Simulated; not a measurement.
## TaP

The computed numbers are results of PBE with spin–orbit coupling (two-component spinors) in a plane-wave PAW code at 420 eV, 14×14×14 k-mesh, Gaussian smearing of 0.05 eV. The datasets are the program's generated set soft_2.

```xyz
4
Lattice="-1.6680 1.6680 5.7030 1.6680 -1.6680 5.7030 1.6680 1.6680 -5.7030" Properties=species:S:1:pos:R:3 pbc="T T T"
P     0.0000    1.6680    4.7508
P     0.0000    0.0000    1.8993
Ta    1.6680    0.0000    5.6971
Ta    0.0000    0.0000    8.5486
```

The chain of runs began from a structure of the Materials Project database, expanded in volume; all values here are this work's own. Such entries can be computed or ordered models and not known phases.

The run above is the reference. The same cell was run again with other input settings; several of them aren't fit for production, so the rows show the settings' effect and aren't properties of the material.

```tsv
keys changed	outcome	ΔE (meV/atom)	P (GPa)	gap on the mesh (eV)	cell moment (μB)	largest force component (eV/Å)	SCF iterations	rough core-seconds	new warnings
none (reference)	converged	0.0	0.0	0 (bands touch)	0.00 (no moment typed)	0.004	–	–	–
hamiltonian.hubbard: {"sites": [{"species": "Ta", "l": "d", "u_eff": 1.0}], "double_counting": "fll"}; scf.mixing.algorithm: "msr1"; scf.mixing.beta: 0.1	converged	–	0.6	0.01	0.00 (no moment typed)	0.005	8	250	–
hamiltonian.dispersion: "d3bj"	converged	–	-6.2	0 (bands touch)	0.00 (no moment typed)	0.003	7	170	–
scf.algorithm: "direct_min"	converged	0.0	0.0	0 (bands touch)	0.00 (no moment typed)	0.004	6	800	–
```

ΔE is the energy with the smearing extrapolated to zero. It is left out where the change alters the Hamiltonian or the spin treatment. The varied runs start from atomic densities (corrected by the program's trained start where that serves), with the default search for lower states unless a row changes it.

(1) What happens with these changes: scf.lower_state_search: "light"; scf.occupations.method: "gaussian" → "methfessel_paxton"; scf.occupations.width: 0.05 → 0.005; basis.ecutwfc: 420 → "25.7 Ry"?

Answer:

(1) outcome converged, ΔE (meV/atom) 5.3, P (GPa) 0.0, gap on the mesh (eV) 0 (bands touch), cell moment (μB) 0.00 (no moment typed), largest force component (eV/Å) 0.002, SCF iterations 7, rough core-seconds 120, new warnings cutoff below recommended.

Changing scf.algorithm only steers the path to self-consistency, so the energy stays within 0.5 meV/atom.

The pair part of a dispersion correction pulls inward (a three-body part mostly pushes out), and in metals and ionic crystals with large ions it often overbinds.

1 further run (cut off, refused for memory, with changed atoms or starts, or in doubt) is left out.

Of the reference: At this volume the filled and empty bands only touch, so this is a zero-gap semimetal rather than a metal, and a semilocal functional can cause such a touching.

Hardware for the timed runs behind this: 4 threads of Arm Neoverse V1. The hosts were shared with other jobs. The program was a development build.
